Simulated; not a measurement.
# Be2C: elastic constants

Aim: the elastic tensor from the stress of slightly strained cells, and the moduli that follow. Runs: cell and atoms relaxed (PAW); reference run (PAW and LAPW); strain amplitude 0.08 (PAW).

Computed with an electronic-structure code (DFT r²SCAN, frozen-core PAW and all-electron LAPW, scalar-relativistic unless said, unless a step's input says otherwise).

1 further run of the same task is left out (set aside as unsound or not needed).

## (1) The starting structure

Symmetry: Fm-3m, No. 225, cubic system. The conventional cell has a = 4.330 Å, b = 4.330 Å, c = 4.330 Å, α = 90.00°, β = 90.00°, γ = 90.00°. Be (site symmetry -43m) is surrounded by 4 C at 1.87 Å. C (site symmetry m-3m) has 8 Be at 1.87 Å as nearest neighbours.

As a file:

```cif
data_structure
_symmetry_space_group_name_H-M 'P 1'
_symmetry_Int_Tables_number 1
_cell_length_a 3.0618
_cell_length_b 3.0618
_cell_length_c 3.0618
_cell_angle_alpha 60.000
_cell_angle_beta 60.000
_cell_angle_gamma 60.000
_cell_volume 20.30
loop_
_atom_site_label
_atom_site_type_symbol
_atom_site_fract_x
_atom_site_fract_y
_atom_site_fract_z
_atom_site_occupancy
Be1 Be 0.25000 0.25000 0.25000 1
Be2 Be 0.75000 0.75000 0.75000 1
C1 C 0.00000 0.00000 0.00000 1
```

Cartesian axes are those of the input's lattice vectors. The structure goes back to a database entry.

## (2) Cell and atoms relaxed, PAW

Input file input.yaml:

```yaml
crystal:
  lattice:
    - [0.0, 2.165, 2.165]
    - [2.165, 0.0, 2.165]
    - [2.165, 2.165, 0.0]
  atoms:
    - { symbol: Be, position: [0.25, 0.25, 0.25] }
    - { symbol: Be, position: [0.75, 0.75, 0.75] }
    - { symbol: C, position: [0.0, 0.0, 0.0] }
kpoints:
  mp_grid: { grid: [14, 14, 14] }
scf:
  occupations: { method: fermi_dirac, width: 0.05 }
hamiltonian:
  xc: r2scan
  pseudopotentials: { kind: paw }
relax:
  f_tol: 0.002
  max_steps: 80
  cell: {}
output:
  forces: true
  stress: true
  write_density: true
  write_potential: true
  elf: true
  volumetric_format: npy
```

On the command line:

```console
$ dft run input.yaml --threads 2 --pin off --max-ram 5120MiB --backend cpu --events-out ev --progress --plain --runs-dir out
```

What it wrote (excerpt; [...] marks lines left out):

```text
[...]
Pseudopotentials: kind: paw
Pseudopotential: Be, paw, valence charge 2, recommended cutoff 500 eV (meta_gga), Be.paw
Pseudopotential: C, paw, valence charge 4, recommended cutoff 500 eV (meta_gga), C.paw
Functional definition: r2SCAN
[...]
Crystal: 3 atoms, lattice volume = 20.296 Å³
Basis set: ecut = 500 eV, 531 PW (Γ), exchange–correlation on 96×96×96 points (64 copies of the dense FFT grid, shifted against one another)
Bands: 8, of which v1, the nominal top of the filled ones, is band 4 counted from 1 (3 counted from 0)
Symmetry: 48 space group operations
Space group: Fm-3m (ITA 225), of the structure as read, at distance tolerance 2.7e-5 Å
k-points: 104 of 2744
[...]
SCF iter   1: F=—  HF=-439.083533 eV  |F-HF|=—  |Δ(HF+E_count)|=         —  Δρ=7.40e-3  dr2=1.13e-2  dr2_τ=2.48e-1  ethr=1.77e-3  ⟨swp⟩=5.9  Hψ=6428  notcnv=0
[...]
relax step   1: F+E_penalty+E_count = -439.20777905 eV  Δ(F+E_penalty+E_count) = +0.000e0 eV  max|allowed force component| = 2.776e-17 eV/Å  Δτ_max = 0.0000 Å  P = -1.284 GPa  Ω = 20.296 Å³  (6 SCF iters, dr2 threshold 1.00e-7 eV, accepted)
[...]
relax step   3: F+E_penalty+E_count = -439.20830156 eV  Δ(F+E_penalty+E_count) = -1.556e-4 eV  max|allowed force component| = 3.778e-17 eV/Å  Δτ_max = 0.0000 Å  P = +0.004 GPa  Ω = 20.168 Å³  energy of the carried Pulay correction = +1.192e-5 eV  (4 SCF iters, dr2 threshold 3.00e-7 eV, accepted)
[...]
SCF converged after 4 iterations
Free energy (F): -439.208289 eV
[...]
E sigma→0 (E₀):  -439.208289 eV
Fermi energy:    10.409180 eV
[...]
--- Forces (eV/Å), atoms counted from 1 ---
  atom   1  Be     0.00000000     0.00000000     0.00000000
  atom   2  Be    -0.00000000     0.00000000     0.00000000
  atom   3  C      0.00000000    -0.00000000     0.00000000
[...]
--- Stress (GPa, compression-positive) ---
        0.004740      -0.000000      -0.000000
       -0.000000       0.004740      -0.000000
       -0.000000      -0.000000       0.004740
  P = ⅓ Tr σ = 0.0047 GPa (0.047 kbar)
--- Band table (eV; the first three rows and the last of 104) ---
  k-point 0: bands = ["-6.3396", "9.6315", "9.6315", "9.6315", "14.2798", "14.2798", "14.2798", "17.0845"]
[...]
--- Relaxed structure (3 steps of the walk, 3 accepted, 1 SCFs on fresh bases) ---
  F+E_penalty+E_count = -439.20828940 eV   max|allowed force component| = 8.943e-17 eV/Å   (the final SCF, on the basis selected at the relaxed cell)
  cell:  # Å, volume = 20.1684 Å³
    - [-4.33106622796125e-34, 2.1604634880028373, 2.1604634880028373]
    - [2.1604634880028373, -7.324597297287406e-35, 2.1604634880028373]
    - [2.1604634880028373, 2.1604634880028373, 5.318294559334771e-34]
  atoms:
    - { symbol: Be, position: [0.25000000000000006, 0.25000000000000006, 0.25000000000000006] }
    - { symbol: Be, position: [0.7500000000000001, 0.7500000000000001, 0.7500000000000001] }
    - { symbol: C, position: [-1.0810807681157502e-34, 1.4517370314697214e-35, 4.108106918839851e-35] }
```

It took 5.5 s on 2 threads of Arm Neoverse V1, shared host; peak memory 0.37 GiB.

The steps of the relaxation:

| step | energy from step 1 (eV/cell) | largest force component (eV/Å) | pressure (GPa) | volume (Å³) |
| --- | --- | --- | --- | --- |
| 1 | 0.0000 | 0.0000 | -1.28 | 20.30 |
| 2 | -0.0004 | 0.0000 | -0.70 | 20.24 |
| 3 | -0.0005 | 0.0000 | 0.00 | 20.17 |
| 4 | -0.0005 | 0.0000 | 0.00 | 20.17 |

Step 1 is the start. Step 4 repeats the geometry before on a plane-wave basis chosen anew for that cell, so the energy can jump there without any move; the table keeps such jumps.

| input's cell | before | after | change |
| --- | --- | --- | --- |
| a (Å) | 3.062 | 3.055 | -0.2 % |
| b (Å) | 3.062 | 3.055 | -0.2 % |
| c (Å) | 3.062 | 3.055 | -0.2 % |
| volume (Å³/atom) | 6.77 | 6.72 | -0.6 % |

## (3) Reference run, PAW

Input file input.yaml:

```yaml
crystal:
  lattice:
    - [0.0, 2.160463488, 2.160463488]
    - [2.160463488, 0.0, 2.160463488]
    - [2.160463488, 2.160463488, 0.0]
  atoms:
    - { symbol: Be, position: [0.25, 0.25, 0.25] }
    - { symbol: Be, position: [0.75, 0.75, 0.75] }
    - { symbol: C, position: [0.0, 0.0, 0.0] }
kpoints:
  mp_grid: { grid: [8, 8, 8] }
scf:
  occupations: { method: fixed }
hamiltonian:
  xc: r2scan
  pseudopotentials: { kind: paw }
elastic:
  mode: relaxed_ion
  stencil: two_point
  amplitude: 0.003
```

On the command line:

```console
$ dft run input.yaml --threads 2 --pin off --max-ram 5120MiB --backend cpu --events-out ev --progress --plain --runs-dir out
```

What it wrote (excerpt; [...] marks lines left out):

```text
[...]
[... 4 set-up lines as earlier in the session ...]
[...]
Crystal: 3 atoms, lattice volume = 20.168 Å³
Basis set: ecut = 500 eV, 531 PW (Γ), exchange–correlation on 96×96×96 points (64 copies of the dense FFT grid, shifted against one another)
Bands: 8, of which v1, the nominal top of the filled ones, is band 4 counted from 1 (3 counted from 0)
[... 2 set-up lines as earlier in the session ...]
k-points: 29 of 512
[...]
SCF iter   1: F=—  HF=-439.082957 eV  |F-HF|=—  |Δ(HF+E_count)|=         —  Δρ=7.47e-3  dr2=1.14e-2  dr2_τ=2.52e-1  ethr=1.77e-3  ⟨swp⟩=5.0  Hψ=1571  notcnv=0  defer=40
[...]
  moduli (Voigt/Reuss/Hill, GPa): K = 206.89/206.89/206.89   G = 246.17/239.07/242.62   E = 523.30   ν = 0.078
  mechanically stable: yes (min eigenvalue of sym C = 210.84 GPa)
  strain η (Voigt 11):  stress-route row diagonal C_11 = 605.76 GPa, energy-path curvature d²(F+E_count+ΔE)/dδ²/Ω₀ = 605.81 GPa
         δ    σ_11 (GPa)             F (eV)   n_scf  n_hpsi   n_pw
    -3.000e-3      -1.8290        -439.2074608       8    9697    531   relax 0 steps, max|allowed force component| 1.23e-16 eV/Å
     3.000e-3       1.8056        -439.2074634       5    8244    531   relax 0 steps, max|allowed force component| 1.11e-16 eV/Å
  strain η (Voigt 23):  stress-route row diagonal C_44 = 210.84 GPa, energy-path curvature d²(F+E_count+ΔE)/dδ²/Ω₀ = 210.87 GPa
         δ    σ_23 (GPa)             F (eV)   n_scf  n_hpsi   n_pw
    -3.000e-3      -0.6325        -439.2076858       2    8717    531   relax 3 steps, max|allowed force component| 1.79e-7 eV/Å
     3.000e-3       0.6325        -439.2076858       2    8730    531   relax 2 steps, max|allowed force component| 1.00e-7 eV/Å
```

Wall time 10 s (2 threads of Arm Neoverse V1, shared host); peak memory 0.36 GiB.

C in GPa (Voigt order xx, yy, zz, yz, xz, xy):

```
605.8   7.5   7.5   0.0   0.0   0.0
  7.5 605.8   7.5   0.0   0.0   0.0
  7.5   7.5 605.8   0.0   0.0   0.0
  0.0   0.0   0.0 210.8   0.0   0.0
  0.0   0.0   0.0   0.0 210.8   0.0
  0.0   0.0   0.0   0.0   0.0 210.8
```

## (4) Reference run, LAPW

Edit input.yaml of step 3 so:

```diff
@@ -15,3 +15,3 @@
   xc: r2scan
-  pseudopotentials: { kind: paw }
+  pseudopotentials: { kind: all_electron, lapw: { basis_error: 0.001 } }
 elastic:
```

On the command line:

```console
$ dft run input.yaml --threads 2 --pin off --max-ram 5120MiB --backend cpu --events-out ev --progress --plain --runs-dir out
```

What it wrote (excerpt; [...] marks lines left out):

```text
LAPW: plane waves up to 8.938 Å⁻¹, error target 1.0e-3 eV per atom; small_component_spin mean_spin; Be in spheres of 0.851 Å, 4 of its electrons in bands, Dirac shells []; C in spheres of 0.964 Å, 6 of its electrons in bands, Dirac shells [] (how accurate: [...]
Pseudopotentials: kind: all_electron
Pseudopotential: Be, LAPW, valence charge 4, lapw/all_electron/scalar/gaussian/Be, Koelling and Harmon's equation, gaussian nucleus
Pseudopotential: C, LAPW, valence charge 6, lapw/all_electron/scalar/gaussian/C, Koelling and Harmon's equation, gaussian nucleus
[... 1 set-up line as earlier in the session ...]
[...]
davidson cushion auto → on  (no smearing: the cushion is to keep the highest requested band from converging to the state above it; pin scf.eigensolver.cushion to override)
Crystal: 3 atoms, lattice volume = 20.168 Å³
[...]
  strain η (Voigt 11):  stress-route row diagonal C_11 = 605.90 GPa, energy-path curvature d²(F+E_count)/dδ²/Ω₀ = 605.88 GPa
         δ    σ_11 (GPa)             F (eV)   n_scf  n_hpsi   n_pw
    -3.000e-3      -1.9451       -1843.4717923       6   19691    259   relax 0 steps, max|allowed force component| 2.78e-17 eV/Å
     3.000e-3       1.6903       -1843.4718825       6   19905    259   relax 0 steps, max|allowed force component| 2.78e-17 eV/Å
  strain η (Voigt 23):  stress-route row diagonal C_44 = 211.07 GPa, energy-path curvature d²(F+E_count)/dδ²/Ω₀ = 211.48 GPa
         δ    σ_23 (GPa)             F (eV)   n_scf  n_hpsi   n_pw
    -3.000e-3      -0.6332       -1843.4720608       3   12188    259   relax 3 steps, max|allowed force component| 5.01e-8 eV/Å
     3.000e-3       0.6332       -1843.4720608       3   12187    259   relax 2 steps, max|allowed force component| 5.39e-9 eV/Å
```

Wall time 32 s (2 threads of Arm Neoverse V1, shared host); peak memory 0.36 GiB.

C in GPa (Voigt order xx, yy, zz, yz, xz, xy):

```
605.9   7.3   7.3   0.0   0.0   0.0
  7.3 605.9   7.3   0.0   0.0   0.0
  7.3   7.3 605.9   0.0   0.0   0.0
  0.0   0.0   0.0 211.1   0.0   0.0
  0.0   0.0   0.0   0.0 211.1   0.0
  0.0   0.0   0.0   0.0   0.0 211.1
```

## (5) Strain amplitude 0.08, PAW

Edit input.yaml of step 4 so:

```diff
@@ -15,3 +15,3 @@
   xc: r2scan
-  pseudopotentials: { kind: all_electron, lapw: { basis_error: 0.001 } }
+  pseudopotentials: { kind: paw }
 elastic:
@@ -19,2 +19,2 @@
   stencil: two_point
-  amplitude: 0.003
+  amplitude: 0.08
```

On the command line:

```console
$ dft run input.yaml --threads 2 --pin off --max-ram 5120MiB --backend cpu --events-out ev --progress --plain --runs-dir out
```

What it wrote (excerpt; [...] marks lines left out):

```text
[...]
[... 4 set-up lines as earlier in the session ...]
[...]
Crystal: 3 atoms, lattice volume = 20.168 Å³
Basis set: ecut = 500 eV, 531 PW (Γ), exchange–correlation on 96×96×96 points (64 copies of the dense FFT grid, shifted against one another)
Bands: 8, of which v1, the nominal top of the filled ones, is band 4 counted from 1 (3 counted from 0)
[... 2 set-up lines as earlier in the session ...]
k-points: 29 of 512
[...]
SCF iter   1: F=—  HF=-439.082957 eV  |F-HF|=—  |Δ(HF+E_count)|=         —  Δρ=7.47e-3  dr2=1.14e-2  dr2_τ=2.52e-1  ethr=1.77e-3  ⟨swp⟩=5.0  Hψ=1571  notcnv=0  defer=40
[...]
  moduli (Voigt/Reuss/Hill, GPa): K = 212.41/212.41/212.41   G = 249.20/241.66/245.43   E = 531.56   ν = 0.083
  mechanically stable: yes (min eigenvalue of sym C = 212.54 GPa)
  strain η (Voigt 11):  stress-route row diagonal C_11 = 617.99 GPa, energy-path curvature d²(F+E_count+ΔE)/dδ²/Ω₀ = 611.84 GPa
         δ    σ_11 (GPa)             F (eV)   n_scf  n_hpsi   n_pw
    -8.000e-2     -56.9834        -438.9362404       9   11399    486   relax 0 steps, max|allowed force component| 1.13e-16 eV/Å
     8.000e-2      41.8951        -438.9864528      10   11586    572   relax 0 steps, max|allowed force component| 1.11e-16 eV/Å
  strain η (Voigt 23):  stress-route row diagonal C_44 = 212.54 GPa, energy-path curvature d²(F+E_count+ΔE)/dδ²/Ω₀ = 212.28 GPa
         δ    σ_23 (GPa)             F (eV)   n_scf  n_hpsi   n_pw
    -8.000e-2     -17.0031        -439.1222956       2    8746    530   relax 4 steps, max|allowed force component| 4.06e-7 eV/Å
     8.000e-2      17.0031        -439.1222956       2    8751    530   relax 3 steps, max|allowed force component| 1.12e-6 eV/Å
```

Run time: 13 s. Hardware: 2 threads of Arm Neoverse V1, shared host; peak memory 0.37 GiB.

These settings are unsound, so nothing is quoted from this run.

## (6) Side by side

```
               run    C11  C12    C44      K      G      E  Poisson ratio
 ions relaxed, PAW  605.8  7.5  210.8  206.9  242.6  523.3          0.078
ions relaxed, LAPW  605.9  7.3  211.1  206.8  242.8  523.6          0.078
```

Constants and moduli in GPa; K, G and E are Hill averages.

## (7) Results

| quantity | value |
| --- | --- |
| C11 (PAW) | 606 GPa |
| C12 (PAW) | 7 GPa |
| C44 (PAW) | 211 GPa |
| bulk, shear and Young's modulus | 207, 243, 523 GPa |
| Debye temperature from sound speeds | 1699 K |
| universal anisotropy index | 0.15 |

In words: All eigenvalues are positive, so the crystal is mechanically stable; by PAW K = 207 and G = 243 GPa, K/G = 0.85, on the brittle side of Pugh's rough line at 1.75, which was drawn for metals. Young's modulus runs from 472 to 606 GPa with direction. Cautions: frozen-core PAW files fitted under PBE, their cores solved anew for the functional of the run.
